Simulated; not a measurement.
**Hf2N: moving N off its site**

Hf2N, P4_2/mnm, a = 5.352 Å, c = 3.262 Å. The structure is a Materials Project entry; whether it is the stable form wasn't checked. The program: PBE, PAW, 420 eV, Γ-centred 10×10×14 mesh on 6 atoms, Gaussian smearing 0.15 eV; no spin polarisation.

```
Hf N
1.0
     5.35173    0.00000    0.00000
     0.00000    5.35173    0.00000
     0.00000    0.00000    3.26194
Hf N
4 2
Direct
  0.29530 0.29530 0.00000
  0.70470 0.70470 0.00000
  0.79530 0.20470 0.50000
  0.20470 0.79530 0.50000
  0.00000 0.00000 0.00000
  0.50000 0.50000 0.50000
```

Atom 5 (N) moves by x along the unit vector (0.000, 0.000, -1.000), with its periodic images; all else is held. y is the free energy of the cell over the start, F the force along the path summed over the moved atoms. Symmetry makes y even in x.

```tsv
x (Å)	y (meV)	F (eV/Å)
-0.200	?	?
-0.120	103.3	1.72
-0.040	11.5	0.57
0.000	0.0	0.00
0.080	45.9	-1.15
0.160	183.5	-2.29
0.180	232.1	-2.57
```

**Question.** Fit y = c2 x² + c4 x⁴ to the energies of the other rows, give the force constant, and predict energy and force of the missing row.

**Answer.** Least squares on the rows shown. y = 7180.3 x² − 507.44 x⁴. The force constant is 2 c2 = 14.4 eV/Å² (for all images moving together, not for a lone atom). The force −dy/dx at the missing row is 2.86 eV/Å (computed 2.85). At x = -0.200 the fit asked for gives 286.4 meV. The run gave 286.3 meV, so the fit is 0.1 meV too high, a small miss on the scale of the series.

Spin–orbit coupling is left out, which can shift energies with elements as heavy as these.

Cost: 7 runs of about 5.4 core-minutes in all, on AMD EPYC 9R45 (Zen 5) (shared hosts).